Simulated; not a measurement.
# Nb2O5 (C2/m): relaxation of cell and atoms with PBEsol+D3(BJ)

Aim: the relaxation of cell and atoms of Nb2O5 with PBEsol+D3(BJ).

All numbers are computed with an electronic-structure code; they aren't measurements. Logs are shortened: lines on timing, memory, paths and dates and some standing lists are left out, and cuts for length are marked.

### Step 1. The structure

Symmetry: C2/m, No. 12, monoclinic system. The conventional cell has a = 13.007 Å, b = 3.859 Å, c = 4.019 Å, α = 90.00°, β = 90.84°, γ = 90.00°. Nb (site symmetry m) has 4 O at 1.80 to 2.01 Å as nearest neighbours. Around O (site symmetry m) lie 3 Nb at 2.01 to 2.21 Å. O (site symmetry 2/m) has 2 Nb at 1.92 Å as nearest neighbours. Around O (site symmetry m) lie 1 Nb at 1.80 Å.

The cell comes from a database or a generator and needn't be the stable form of this composition.

### Step 2. Relaxation of cell and atoms, PBEsol+D3(BJ)

input.yaml

```yaml
crystal:
  lattice:
    - [6.50374274, -1.9294121456, 0.0]
    - [6.50374274, 1.9294121456, 0.0]
    - [-0.0588419204, 0.0, 4.0181868313]
  atoms:
    - { symbol: Nb, position: [0.14652102, 0.14652102, 0.06806072] }
    - { symbol: Nb, position: [0.85347898, 0.85347898, 0.93193928] }
    - { symbol: O, position: [0.31489838, 0.31489838, 0.99456797] }
    - { symbol: O, position: [0.68510162, 0.68510162, 0.00543203] }
    - { symbol: O, position: [0.0, 0.0, 0.0] }
    - { symbol: O, position: [0.149038, 0.149038, 0.51562655] }
    - { symbol: O, position: [0.850962, 0.850962, 0.48437345] }
hamiltonian:
  xc: pbesol
  pseudopotentials: { kind: paw }
  dispersion: d3bj
kpoints:
  mp_grid: { grid: [7, 7, 7] }
scf:
  occupations: { method: fermi_dirac, width: 0.05 }
output:
  forces: true
  stress: true
  eigenvalues: true
  write_density: true
  write_potential: true
  elf: true
  volumetric_format: npy
relax:
  f_tol: 0.01
  max_steps: 40
  cell: { stress_tol: 0.05 }
```

Potentials or basis: built-in PAW.

Launch:

```sh
> dft run input.yaml --threads 4 --pin off --max-ram 11264MiB --backend cpu --events-out ev --progress --plain --runs-dir out
```

Standard output:

```text
Warning: RAYON_NUM_THREADS=4 ignored (pool sized by the plan → 4); use --threads N
Engine: dft, x86_64-unknown-linux-gnu
Pseudopotentials: kind: paw
Pseudopotential: Nb, paw, valence charge 13, recommended cutoff 420 eV (normal), Nb.paw
Pseudopotential: O, paw, valence charge 6, recommended cutoff 420 eV (normal), O.paw
Functional definition: PBEsol
  exchange = pbesol_x
  correlation = pbesol_c
Crystal: 7 atoms, lattice volume = 100.844 Å³
Basis set: ecut = 420 eV, 1981 PW (Γ), exchange–correlation on 96×96×54 points (8 copies of the dense FFT grid, shifted against one another)
Bands: 35, of which v1, the nominal top of the filled ones, is band 28 counted from 1 (27 counted from 0)
Symmetry: 4 space group operations
Space group: C2/m (ITA 12), of the structure as read, at distance tolerance 4.7e-5 Å
k-points: 100 of 343
Non-local potential: Nb, projectors of the file, l = 0: 3, l = 1: 2, l = 2: 2, l = 3: 1
Non-local potential: O, projectors of the file, l = 0: 2, l = 1: 2, l = 2: 1
PAW form: soft (Blöchl's): semilocal exchange-correlation on the pseudo side does not see the compensation charge
PAW frozen core: Nb, regenerated for the run's functional, and the local potential with it (the file was generated under x = pbe(κ = 0.804, μ = 0.2195149727645171), c = pbe(β = 0.06672455060314922))
PAW frozen core: O, regenerated for the run's functional, and the local potential with it (the file was generated under x = pbe(κ = 0.804, μ = 0.2195149727645171), c = pbe(β = 0.06672455060314922))
PAW one-centre angular grid: Nb, 590 points (default); XC on 64 Gauss nodes
PAW one-centre angular grid: O, 110 points (default); XC on 64 Gauss nodes
Initial density: superposition of atomic densities (neutral atoms: chi_scale 0, normalization atom), corrected by the library's trained network
Initial wavefunctions: pseudopotential atomic-orbital guess
Functional: x = pbesol(κ = 0.804, μ = 0.12345679012345678), c = pbesol(β = 0.046)
SCF iter   1: F=—  HF=-11802.288363 eV  |F-HF|=—  |Δ(HF+E_count)|=         —  Δρ=1.77e-2  dr2=2.78e-1  ethr=1.77e-3  ⟨swp⟩=6.2  Hψ=14376  notcnv=0  defer=1
preconditioner: auto → Resta (q_TF=auto, 2.474 Å⁻¹)  ε∞=6.1  [insulator: Δε(μ)=1.983 eV  Ē_g=10.338 eV  σ=0.050 eV  W_gap=1.00  n_scr=28 (ndim 8)  ℏωp=23.4 eV  f_vac=0.167  D(μ)=0.00/eV (n_scr^D=0)  ε∞_Penn≈6.1]
SCF iter   2: F=—  HF=-11802.241840 eV  |F-HF|=—  |Δ(HF+E_count)|=   4.65e-2  Δρ=7.10e-3  dr2=4.92e-2  ethr=4.96e-4  ⟨swp⟩=2.0  Hψ=6387  notcnv=0  defer=128
SCF iter   3: F=—  HF=-11802.233173 eV  |F-HF|=—  |Δ(HF+E_count)|=   8.67e-3  Δρ=1.80e-3  dr2=2.52e-3  ethr=8.79e-5  ⟨swp⟩=2.0  Hψ=5446  notcnv=0  defer=128
SCF iter   4: F=—  HF=-11802.233346 eV  |F-HF|=—  |Δ(HF+E_count)|=   1.73e-4  Δρ=8.82e-4  dr2=7.01e-4  ethr=4.50e-6  ⟨swp⟩=2.0  Hψ=5932  notcnv=0  defer=128
SCF iter   5: F=—  HF=-11802.233276 eV  |F-HF|=—  |Δ(HF+E_count)|=   7.01e-5  Δρ=2.48e-4  dr2=5.26e-5  ethr=1.25e-6  ⟨swp⟩=2.0  Hψ=5207  notcnv=0  defer=128
SCF iter   6: F=—  HF=-11802.233127 eV  |F-HF|=—  |Δ(HF+E_count)|=   1.49e-4  Δρ=1.12e-4  dr2=1.45e-5  ethr=9.39e-8  ⟨swp⟩=2.1  Hψ=5135  notcnv=0  defer=128
SCF iter   7: F=—  HF=-11802.233126 eV  |F-HF|=—  |Δ(HF+E_count)|=   3.66e-7  Δρ=4.95e-5  dr2=3.35e-6  ethr=2.59e-8  ⟨swp⟩=2.0  Hψ=4995  notcnv=0  defer=128
SCF iter   8: F=—  HF=-11802.233127 eV  |F-HF|=—  |Δ(HF+E_count)|=   6.81e-7  Δρ=1.87e-5  dr2=4.42e-7  ethr=5.98e-9  ⟨swp⟩=2.0  Hψ=4932  notcnv=0  defer=128
SCF iter   9: F=-11802.233127 eV  HF=-11802.233127 eV  |F-HF|=7.72e-8  |Δ(HF+E_count)|=   4.04e-7  Δρ=5.41e-6  dr2=4.29e-8  ethr=1.79e-10  ⟨swp⟩=13.9  Hψ=23717  notcnv=0
SCF 1 converged in 9 iterations: F = -11802.233127 eV  dr2 = 4.29e-8
relax step   1: F+E_penalty+E_count = -11802.23312735 eV  Δ(F+E_penalty+E_count) = +0.000e0 eV  max|allowed force component| = 6.008e-1 eV/Å  Δτ_max = 0.0000 Å  P = -8.538 GPa  Ω = 100.844 Å³  (9 SCF iters, dr2 threshold 1.00e-7 eV, accepted)
Crystal: 7 atoms, lattice volume = 95.971 Å³
Basis set: ecut = 420 eV, 1881 PW (Γ), exchange–correlation on 96×96×54 points (8 copies of the dense FFT grid, shifted against one another)
Initial density: handed on by an earlier stage of this run
Initial wavefunctions: those handed on with the density
[... 73 lines left out ...]
Crystal: 7 atoms, lattice volume = 96.182 Å³
iter 1 solved again at ethr=2.57e-7 eV; its pass at ethr=3.10e-3 eV (dr2=1.44e-4 eV) is discarded
SCF iter   1: F=—  HF=-11802.358977 eV  |F-HF|=—  |Δ(HF+E_count)|=         —  Δρ=3.79e-4  dr2=1.19e-4  ethr=2.57e-7  ⟨swp⟩=2.9  Hψ=17505  notcnv=0
preconditioner: auto → Resta (q_TF=auto, 2.493 Å⁻¹)  ε∞=5.9  [insulator: Δε(μ)=2.218 eV  Ē_g=10.786 eV  σ=0.050 eV  W_gap=1.00  n_scr=26 (ndim 8)  ℏωp=23.9 eV  f_vac=0.156  D(μ)=0.00/eV (n_scr^D=0)  ε∞_Penn≈5.9]
SCF iter   2: F=—  HF=-11802.358721 eV  |F-HF|=—  |Δ(HF+E_count)|=   2.56e-4  Δρ=1.75e-4  dr2=2.27e-5  ethr=2.13e-7  ⟨swp⟩=2.0  Hψ=5227  notcnv=0
SCF iter   3: F=—  HF=-11802.358717 eV  |F-HF|=—  |Δ(HF+E_count)|=   3.50e-6  Δρ=7.49e-5  dr2=4.35e-6  ethr=4.06e-8  ⟨swp⟩=2.0  Hψ=4810  notcnv=0
SCF iter   4: F=—  HF=-11802.358717 eV  |F-HF|=—  |Δ(HF+E_count)|=   4.11e-7  Δρ=2.53e-5  dr2=7.02e-7  ethr=7.76e-9  ⟨swp⟩=2.8  Hψ=6347  notcnv=0
SCF iter   5: F=-11802.358717 eV  HF=-11802.358717 eV  |F-HF|=1.17e-7  |Δ(HF+E_count)|=   5.75e-9  Δρ=8.87e-6  dr2=1.33e-7  ethr=4.01e-10  ⟨swp⟩=9.0  Hψ=23214  notcnv=0
SCF 8 converged in 5 iterations: F = -11802.358717 eV  dr2 = 1.33e-7
relax step   8: F+E_penalty+E_count = -11802.35871689 eV  Δ(F+E_penalty+E_count) = -7.193e-4 eV  max|allowed force component| = 2.100e-3 eV/Å  Δτ_max = 0.0013 Å  P = -0.010 GPa  Ω = 96.182 Å³  energy of the carried Pulay correction = +5.852e-4 eV  (5 SCF iters, dr2 threshold 2.24e-7 eV, accepted)
iter 1 solved again at ethr=4.22e-8 eV; its pass at ethr=3.10e-3 eV (dr2=2.37e-5 eV) is discarded
SCF iter   1: F=—  HF=-11802.358320 eV  |F-HF|=—  |Δ(HF+E_count)|=         —  Δρ=2.04e-5  dr2=1.94e-7  ethr=4.22e-8  ⟨swp⟩=4.1  Hψ=25204  notcnv=0
preconditioner: auto → Resta (q_TF=auto, 2.493 Å⁻¹)  ε∞=5.9  [insulator: Δε(μ)=2.214 eV  Ē_g=10.784 eV  σ=0.050 eV  W_gap=1.00  n_scr=26 (ndim 8)  ℏωp=23.9 eV  f_vac=0.156  D(μ)=0.00/eV (n_scr^D=0)  ε∞_Penn≈5.9]
SCF iter   2: F=—  HF=-11802.358085 eV  |F-HF|=—  |Δ(HF+E_count)|=   2.35e-4  Δρ=1.01e-5  dr2=9.07e-8  ethr=3.47e-10  ⟨swp⟩=3.0  Hψ=6793  notcnv=0
SCF iter   3: F=—  HF=-11802.358085 eV  |F-HF|=—  |Δ(HF+E_count)|=   4.83e-8  Δρ=5.36e-6  dr2=4.77e-8  ethr=1.62e-10  ⟨swp⟩=2.0  Hψ=4633  notcnv=0
SCF iter   4: F=—  HF=-11802.358085 eV  |F-HF|=—  |Δ(HF+E_count)|=   5.35e-8  Δρ=3.85e-6  dr2=1.51e-8  ethr=8.52e-11  ⟨swp⟩=2.0  Hψ=5120  notcnv=0
SCF iter   5: F=—  HF=-11802.358085 eV  |F-HF|=—  |Δ(HF+E_count)|=   1.17e-8  Δρ=2.23e-6  dr2=3.18e-9  ethr=2.70e-11  ⟨swp⟩=2.0  Hψ=5175  notcnv=0
SCF iter   6: F=—  HF=-11802.358085 eV  |F-HF|=—  |Δ(HF+E_count)|=   3.69e-9  Δρ=8.29e-7  dr2=5.52e-10  ethr=5.68e-12  ⟨swp⟩=2.0  Hψ=5187  notcnv=0
SCF iter   7: F=—  HF=-11802.358085 eV  |F-HF|=—  |Δ(HF+E_count)|=   1.16e-9  Δρ=3.53e-7  dr2=1.08e-10  ethr=1.00e-12  ⟨swp⟩=2.0  Hψ=5144  notcnv=0
SCF iter   8: F=-11802.358085 eV  HF=-11802.358085 eV  |F-HF|=4.73e-11  |Δ(HF+E_count)|=  8.19e-11  Δρ=1.02e-7  dr2=1.17e-11  ethr=1.00e-12  ⟨swp⟩=6.1  Hψ=15804  notcnv=0
SCF 9 converged in 8 iterations: F = -11802.358085 eV  dr2 = 1.17e-11
relax step   9: F+E_penalty+E_count = -11802.35808464 eV  Δ(F+E_penalty+E_count) = +6.323e-4 eV  max|allowed force component| = 2.045e-3 eV/Å  Δτ_max = 0.0000 Å  P = -0.016 GPa  Ω = 96.182 Å³  stress off target by 2.38e-2 GPa  SCF on the basis re-selected at this cell (its energy is not comparable with the rows above)  (8 SCF iters)
basis re-selected at this cell: Δ(F+E_penalty+E_count) = +6.323e-4 eV, ΔP = -0.006 GPa vs the last step (what re-selecting the basis moved, of the pressure what is left beyond the Pulay correction that the steps carried, after the strain that the cell walked since its last selection, with what the two solves' SCF thresholds leave and, on support functions, any second-order correction that the steps lacked; it is no measure of the basis error at this ecutwfc). This SCF's stress stands 2.38e-2 GPa from its target on what of the cell is left free (relax.cell.stress_tol is 5.00e-2 GPa) and its largest allowed force component is 2.04e-3 eV/Å (relax.f_tol is 1.00e-2 eV/Å): within both
SCF converged after 8 iterations
Free energy (F): -11802.358085 eV
Harris-Foulkes:  -11802.358085 eV  (|F-HF|=4.73e-11)
Internal energy: -11802.358085 eV  (E = F + TS)
E sigma→0 (E₀):  -11802.358085 eV
Fermi energy:    7.636050 eV
--- Per-component energies (eV) ---
  E_band       = -472.803313
  E_kinetic    = 1661.747484
  E_local      = -4694.114357  (includes V_loc(G=0)·N_el)
  E_nonlocal   = 474.400305
  E_hartree    = 1683.894200
  E_xc         = -711.667080
  E_vxc        = -890.089916  (∫ρ·V_xc dr)
  E_paw        = -6794.307462  (= ΣΔE_a)
  E_vpaw       = -392.547507  (= ΣTr[D̂ρ^β])
  E_aug_tail   = 0.012237  (compensation charges beyond the density's cutoff)
  E_ewald      = -3421.729976
  E_disp       = -1.147294  (pairwise vdW)
  E_core_change = 0.553857  (= ΣΔE_core)
  E_smearing   = -0.000000  (= −TS)
  E_closure    = -0.000000  (closes the sum)
  Σ components = -11802.358085   (vs F -11802.358085, Δ=0.00e0)
--- Forces (eV/Å), atoms counted from 1 ---
  atom   1  Nb     0.00204474     0.00000000    -0.00046515
  atom   2  Nb    -0.00204474    -0.00000000     0.00046515
  atom   3  O      0.00019666     0.00000000     0.00036355
  atom   4  O     -0.00019666    -0.00000000    -0.00036355
  atom   5  O      0.00000000     0.00000000     0.00000000
  atom   6  O     -0.00003602    -0.00000000     0.00095082
  atom   7  O      0.00003602     0.00000000    -0.00095082
  max |Σ_I F_I| component: 3.39e-20 eV/Å
--- Stress (GPa, compression-positive) ---
       -0.008907       0.000000       0.005677
        0.000000      -0.023780      -0.000000
        0.005677      -0.000000      -0.015791
  P = ⅓ Tr σ = -0.0162 GPa (-0.162 kbar)
--- Band table (eV; the first three rows and the last of 100) ---
  k-point 0: bands = ["-48.0658", "-48.0392", "-24.5528", "-24.3040", "-24.2844", "-24.2766", "-24.1940", "-24.1802", "-11.3142", "-10.7233", "-9.9897", "-9.9011", "-9.8806", "1.7709", "1.8813", "2.0482", "3.5305", "3.6023", "4.1510", "4.4095", "4.5797", "4.7509", "5.0078", "5.0949", "5.3707", "5.5547", "5.5724", "5.8616", "8.9384", "9.1996", "9.5296", "10.8733", "11.0539", "11.8371", "12.0095"]
  k-point 1: bands = ["-48.0653", "-48.0387", "-24.5515", "-24.3328", "-24.3125", "-24.2755", "-24.1930", "-24.1804", "-11.2916", "-10.7163", "-9.8936", "-9.7830", "-9.6899", "1.7623", "1.8726", "2.0075", "3.0249", "3.6007", "3.7389", "4.3010", "4.4135", "4.5795", "4.9180", "5.0886", "5.1506", "5.2459", "5.3256", "5.6270", "9.3020", "9.6285", "9.9515", "11.0496", "11.1500", "11.8474", "12.3061"]
  k-point 2: bands = ["-48.0642", "-48.0377", "-24.5487", "-24.3973", "-24.3746", "-24.2729", "-24.1908", "-24.1798", "-11.2526", "-10.7040", "-9.8802", "-9.3067", "-9.1731", "1.6594", "1.8499", "1.8595", "2.3849", "2.6359", "3.0751", "3.5683", "3.9557", "4.3683", "4.5345", "4.6835", "4.8011", "5.1970", "5.3003", "6.0018", "9.9016", "10.5233", "10.8262", "11.4940", "11.5872", "11.8950", "12.9617"]
  k-point 99: bands = ["-48.0590", "-48.0396", "-24.4580", "-24.4544", "-24.3943", "-24.3508", "-24.2701", "-24.2045", "-10.9014", "-10.5960", "-9.9530", "-8.8311", "-8.7193", "0.9570", "1.2065", "1.5036", "1.5990", "2.4952", "2.6481", "3.0731", "3.8593", "3.9330", "4.4182", "4.4681", "4.6872", "5.4773", "5.7310", "6.3458", "9.7168", "10.9611", "11.3036", "11.5489", "11.7086", "12.2723", "12.5679"]
--- Relaxed structure (7 steps of the walk, 7 accepted, 2 SCFs on fresh bases) ---
  F+E_penalty+E_count = -11802.35808464 eV   max|allowed force component| = 2.045e-3 eV/Å   (the final SCF, on the basis selected at the relaxed cell)
  cell:  # Å, volume = 96.1823 Å³
    - [6.417549974193245, -1.9034407528253283, 0.01153211396867146]
    - [6.417549974193245, 1.9034407528253283, 0.01153211396867146]
    - [-0.05093725098027702, 0.0, 3.936830051100809]
  atoms:
    - { symbol: Nb, position: [0.14655768118044638, 0.14655768118044638, 0.06152596443452189] }
    - { symbol: Nb, position: [0.8534423188195539, 0.8534423188195539, 0.9384740355654781] }
    - { symbol: O, position: [0.31524429904542944, 0.31524429904542944, 0.99650266319136] }
    - { symbol: O, position: [0.6847557009545704, 0.6847557009545704, 0.0034973368086398584] }
    - { symbol: O, position: [-5.46046742897576e-21, -5.46046742897576e-21, -1.5418499053781048e-19] }
    - { symbol: O, position: [0.14892467466190615, 0.14892467466190615, 0.5153195529037014] }
    - { symbol: O, position: [0.851075325338094, 0.851075325338094, 0.4846804470962987] }
```

Run time: 2.2 min. Hardware: 4 threads of Intel Xeon at 2.50GHz (Skylake/Cascade Lake), shared host; peak memory 0.65 GiB.

Results:

| Item | Value |
| --- | --- |
| Free energy | -11802.3581 eV |
| Relaxed volume | 13.74 Å³/atom |
| Relaxed cell | a = 6.694 Å, b = 6.694 Å, c = 3.937 Å, α = 90.61°, β = 90.61°, γ = 33.04° |
| Space group after relaxing (to 0.05 Å) | C2/m (No. 12) |
| Energy gained by relaxing | 17.9 meV/atom |
| Ionic steps | 9 |
| Pressure after relaxing | 0.0 GPa |
| Band gap on the k mesh | 2.21 eV, indirect (least direct gap 2.92 eV) |

Forces on the atoms (eV/Å):
```
Nb   0.002  0.000  0.000
Nb  -0.002  0.000  0.000
O    0.000  0.000  0.000
O    0.000  0.000  0.000
O    0.000  0.000  0.000
O    0.000  0.000  0.001
O    0.000  0.000 -0.001
```

Step by step:
| step | energy change (eV) | largest force (eV/Å) | volume (Å³) |
| --- | --- | --- | --- |
| 1 | 0.0000 | 0.6022 | 100.84 |
| 2 | -0.1360 | 0.2106 | 95.97 |
| 3 | -0.1363 | 0.1070 | 96.49 |
| 4 | -0.1369 | 0.1295 | 96.37 |
| 5 | -0.1386 | 0.0218 | 96.34 |
| 6 | -0.1387 | 0.0041 | 96.33 |
| 7 | -0.1249 | 0.0045 | 96.33 |
| 8 | -0.1256 | 0.0022 | 96.18 |
| 9 | -0.1250 | 0.0021 | 96.18 |

Final structure:
```xyz
7
Lattice="6.4175 -1.9034 0.0115 6.4175 1.9034 0.0115 -0.0509 0.0000 3.9368" Properties=species:S:1:pos:R:3 pbc="T T T"
Nb    1.8779    0.0000    0.2456
Nb   10.9062    0.0000    3.7143
O     3.9954    0.0000    3.9303
O     8.7887    0.0000    0.0296
O     0.0000    0.0000    0.0000
O     1.8852    0.0000    2.0322
O    10.8989    0.0000    1.9277
```

Levels at points of the mesh, in eV from the valence-band top:
```
           k point  band 26  band 27  band 28  band 29  band 30  band 31
(0.00, 0.00, 0.00)    -0.91    -0.90    -0.61     2.47     2.73     3.06
```

Caveat: odd divisions of the mesh miss points on the zone boundary, where band edges often lie, so the gap on the mesh can be too wide; the plane-wave basis is chosen anew once the cell has moved, so the energies of steps on either side of that aren't comparable; the pressure holds a Pulay correction of +0.6 GPa for the finite cutoff; the PAW data sets come from PBE, with cores solved anew for the run's functional, which leaves a small shift of forces and pressure.
